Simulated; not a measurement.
A 2-atom cell of CuI started from a crystallographic database, relaxed with r2SCAN in a PAW code: it is cubic, F-43m (No. 216); conventional cell a = 6.024 Å, 27.33 Å³ an atom. Cu is surrounded by 4 I at 2.61 Å; I is surrounded by 4 Cu at 2.61 Å. The primitive cell holds 2 atoms in 54.65 Å³. Non-magnetic throughout; all numbers are computed.

Computed values: PBE gives a gap of 1.17 eV and PBE0 (25 % exact exchange) 3.33 eV; one over PBE's mean ε∞ is 0.156. Without spin-orbit coupling PBE's valence top is a threefold level at Γ and the gap is 1.173 eV; with it the level splits into four states above two, Δ₀ = 0.441 eV apart. HSE06+SOC (4×4×4) gives a least gap of 2.46 eV, direct. In PBE's bands the lowest conduction level rises by 0.239 eV from Γ to the point 0.1043 1/Å along Γ–X; the direct gap at Γ is 1.17 eV. r2SCAN's ε∞ is 5.70.

Question: Taking the gap as linear in the share of unscreened exchange, estimate the gap of the hybrid whose share is 1/ε∞.

Answer: The slope is (3.33 − 1.17)/0.25 = 8.64 eV per unit share, so E_g ≈ 1.17 + 8.64 × 0.156 = 2.52 eV. The run with that share gives 2.51 eV (6×6×6 mesh), -0.01 eV from the straight line.

Question: If the centre of gravity stays and the conduction band doesn't move, what gap follows with spin-orbit coupling?

Answer: The fourfold level rises by Δ₀/3 = 0.147 eV and the twofold one falls by 2Δ₀/3, so E_g ≈ 1.173 − 0.147 = 1.026 eV. The PBE+SOC run gives 1.014 eV, -0.012 eV from the estimate.

Question: At what wavelength does absorption set in by HSE06+SOC, excitons left aside?

Answer: λ = 1239.84 eV nm/E: 504 nm for the least gap. The direct edge lies in the visible range.

Question: Estimate the electron mass at Γ from the rise of PBE's conduction level.

Answer: A parabola gives m*/mₑ = (ħ²/2mₑ) k²/ΔE = 3.810 × 0.1043²/0.239 = 0.173. The band flattens away from Γ; with E(1 + E/E_g) = ħ²k²/2m* the mass at the edge is 0.173/(1 + 0.239/1.17) = 0.144 (1/E_g is only a rough value for the bending). It is PBE's mass, and a gap that is too small makes it too light.

Question: What refractive index and reflectivity at normal incidence follow, below the gap and above the phonons?

Answer: n = √5.70 = 2.387; R = ((n − 1)/(n + 1))² = (1.387/3.387)² = 16.8 % a face.

Only the levels marked +SOC include spin-orbit coupling.

The meshes of the hybrids are coarse, so their gaps aren't converged to the digits shown.

Cost: 10 timed runs behind this (inputs of 2 atoms) needed 1.8 s to 1.9 min of wall time each (median 15 s), on 2 threads of Arm Neoverse V2. Among them: PBE relaxation, 2.4 s; PBE band structure, 2.9 s; r2SCAN relaxation, 8.2 s; PBE0 single point, 68 s. Launch command: `dft run input.yaml --threads 2 --pin off --max-ram 2211MiB --backend cpu --events-out ev --progress --plain --runs-dir out`. This isn't a like-for-like benchmark. The hosts were shared, and the program was a development build.
